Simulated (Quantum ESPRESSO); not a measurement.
The system is KNbO3.

```
Nb K O
1.0
     4.02918    0.00000    0.00000
     0.00000    4.02918    0.00000
     0.00000    0.00000    4.02918
Nb K O
1 1 3
Direct
  0.50000 0.50000 0.50000
  0.00000 0.00000 0.00000
  0.50000 0.50000 0.00000
  0.50000 0.00000 0.50000
  0.00000 0.50000 0.50000
```

Measurements of this composition are mostly on another form, of space group No. 38.

* Program: Quantum ESPRESSO 7.5
* Task: phonons
* Functional: vdW-DF-cx
* Potentials or basis: PseudoDojo 0.4.1 SR PBE standard
* Cutoff: 1143 eV
* Density cutoff: 4572 eV
* k mesh: 4 × 4 × 4, shifted
* Occupations: fermi-dirac, width 0.05 eV
* Spin: no spin polarisation
* Mixing beta: 0.5
* Most SCF iterations: 120
* SCF threshold: 1e-09 Ry

The cell and the atoms were relaxed first, to 12.73 Å³/atom (a = 3.993 Å, b = 3.993 Å, c = 3.993 Å, α = 90.00°, β = 90.00°, γ = 90.00°), and the response was taken there.

The first run showed a gap, so the response started from a second, tighter run with fixed occupations.

Where do the zone-centre optical modes lie?

T1u at 136i cm⁻¹ (IR); T1u at 190 cm⁻¹ (IR); T2u at 270 cm⁻¹ (silent); T1u at 492 cm⁻¹ (IR). Polar modes are given without the macroscopic field (transverse values). Imaginary frequencies mark an instability of this cell.

Optical modes at Γ, degenerate ones joined, polar ones without the macroscopic field:
```
cm⁻¹  components  symmetry  active in  IR intensity, summed ((D/Å)²/amu)
136i           3       T1u         IR                             234.33
 190           3       T1u         IR                               7.93
 270           3       T2u     silent                               0.00
 492           3       T1u         IR                              52.57
```

Caveat: the potentials were made for another functional, which shifts forces and pressure; some modes are imaginary.

Time and hardware: the vdW-DF-cx phonon run behind this took 13 min on one thread of Arm Neoverse V2. The host was shared, so the time is rough.
